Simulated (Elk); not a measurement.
AlAu2 with the speed of light scaled

```
Al Au
1.0
    -1.67151    1.67151    4.39908
     1.67151   -1.67151    4.39908
     1.67151    1.67151   -4.39908
Al Au
1 2
Direct
  0.00000 0.00000 0.00000
  0.65627 0.65627 0.00000
  0.34373 0.34373 0.00000
```

The cell is Materials Project entry mp-1018179, used as a structure alone.

Computed with Elk 11.2.3 (with local patches); functional PBEsol, scalar-relativistic. Settings: a Γ-centred 13×13×13 k mesh, Fermi–Dirac smearing of 0.054 eV, R·Kmax = 7.5, lmax = 8, sphere radii Al 1.93, Au 2.46 bohr, no spin polarisation. Methods: all-electron APW+lo with Dirac cores.

Spin–orbit coupling is left out of the bands (the Dirac cores keep it), which matters for the heavy atoms. Elk's basis wasn't converged run by run.

The speed of light is multiplied by the factor in the first column at a fixed cell: 100 is the non-relativistic limit, and factors under 1 make relativity stronger than in nature. Core levels are depths below the Fermi level (valence top where gapped); d and s states are counted within 12 eV under the Fermi level.

| c/c0 | N(EF), interpolated DOS (states/eV/atom) | Au 5s (eV) | Au 4p splitting (eV) | centre of filled d (eV) | filled s in the sphere (e) | sphere electrons − Z, Au |
| --- | --- | --- | --- | --- | --- | --- |
| 0.85 | 0.26 | 119.6 | 151.98 | -4.21 | 0.71 | -1.606 |
| 1 | 0.26 | 106.3 | 97.21 | -4.76 | 0.55 | -1.631 |
| 1.15 | 0.26 | 99.3 | 68.51 | -5.13 | 0.48 | -1.637 |
| 3 | 0.24 | 84.7 | 8.52 | -6.02 | 0.36 | -1.634 |
| 100 | 0.24 | ? | 0.01 | -6.16 | 0.34 | -1.632 |

Task: What belongs in the row "100", column "Au 5s (eV)"?

Result: 82.6.

Task: How does the Au 4p splitting scale with c?

Result: From c/c0 = 0.85 to 3 it falls from 151.98 to 8.52 eV, a power of c^-2.28. First-order theory gives c^−2; the excess comes from higher orders in (Z/c)², which pull the p1/2 state in.

Timing: 5 timed runs behind this (inputs of 3 atoms) needed 1.8 to 2.5 min of wall time each (median 2.1 min), on one thread of Intel Xeon Platinum 8488C (Sapphire Rapids). Launch command: `OMP_NUM_THREADS=1 elk`. The hosts were shared, so the times are rough.
